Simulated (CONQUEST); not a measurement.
# HfC under changes of volume

One of the cells (12.568 Å³/atom); the others are scaled copies at fixed shape and fractional positions:

```xyz
4
Lattice="3.2880 0.0000 0.0000 0.0000 3.2880 0.0000 0.0000 0.0000 4.6500" Properties=species:S:1:pos:R:3 pbc="T T T"
Hf    0.0000    0.0000    2.3250
Hf    1.6440    1.6440    0.0000
C     0.0000    0.0000    0.0000
C     1.6440    1.6440    2.3250
```

| Property | Result |
| --- | --- |
| Program | CONQUEST 1.3 |
| Functional | PBE |
| Potentials or basis | PseudoDojo NC PBE, DZP, grid of 32 × 32 × 48 points |
| k mesh | 7 × 7 × 5 |
| Occupations | fermi-dirac, width 0.05 eV |
| Spin | no spin polarisation |

| volume (Å³/atom) | energy over the lowest point (meV/atom) | pressure (GPa) |
| --- | --- | --- |
| 11.814 | 44.14 | 18.0 |
| 12.065 | ? | ? |
| 12.317 | 5.55 | 6.5 |
| 12.568 | 0.00 | 1.1 |
| 12.819 | 1.45 | -3.1 |
| 13.071 | 9.57 | -7.7 |
| 13.322 | 24.95 | -11.6 |

Q: What does the run at 12.065 Å³/atom give?

A: Energy over the lowest point 20.69 meV/atom; pressure 12.4 GPa.

Worked out: A Birch-Murnaghan fit of order 3 (a polynomial in V^(-2/3)) to the other rows has its minimum at 12.64 Å³/atom with B0 = V·E''(V) = 239 GPa and B' = 3.8. It gives 20.34 meV/atom at 12.065 Å³/atom, against the run's 20.69, and -dE/dV = 12.1 GPa, against 12.4.

Energies are extrapolated to zero smearing.

Caveats: the basis of atomic orbitals isn't converged, which shifts pressures, moduli and gaps; the run breaks the cell's symmetry a little (some runs).

Cost: 7 timed runs behind this (PBE equation of state) took 54 to 67 s of wall time each (median 61 s), on one thread of AMD EPYC 9R45 (Zen 5). Launch command: `Conquest`. The hosts were shared, so the times are rough.
